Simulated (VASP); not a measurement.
## InGaP2: equation of state with PBE

The system is InGaP2.

```xyz
4
Lattice="2.0274 1.1705 6.6343 -2.0274 1.1705 6.6343 0.0000 -2.3410 6.6343" Properties=species:S:1:pos:R:3 pbc="T T T"
In    0.0000    0.0000    9.9466
Ga    0.0000    0.0000   19.8987
P     0.0000    0.0000    7.3650
P     0.0000    0.0000   17.5231
```

The cell comes from a database or a generator and needn't be the stable form of this composition.

```json
{
  "Program": "VASP 6.6.1",
  "Task": "equation of state",
  "Functional": "PBE",
  "Potentials or basis": "VASP PAW PBE potentials, release 64 (In_d, Ga_d, P)",
  "Cutoff": "520 eV",
  "k mesh": "8 × 8 × 8",
  "Occupations": "fermi-dirac, width 0.05 eV",
  "Spin": "no spin polarisation",
  "Further INCAR settings": "ALGO = Normal; EDIFF = 1e-07; NBANDS = 26"
}
```

* Equilibrium volume: 23.65 Å³/atom
* Bulk modulus at fixed shape and positions: 66 GPa
* Pressure derivative of the bulk modulus: 4.7

Energy against volume, from the lowest point:
| volume (Å³/atom) | energy (meV/atom) |
| --- | --- |
| 22.198 | 20.62 |
| 22.671 | 8.99 |
| 23.143 | 2.29 |
| 23.615 | 0.00 |
| 24.088 | 1.65 |
| 24.560 | 6.82 |
| 25.032 | 15.12 |

All runs of the series together: 33 min on 1 thread of AMD EPYC 9R45 96-Core Processor (Zen 5), with other jobs on the host.

Caveat: the cell was scaled at fixed shape and fractional positions, which overstates the stiffness of a crystal with free parameters, most of all of layers and chains.
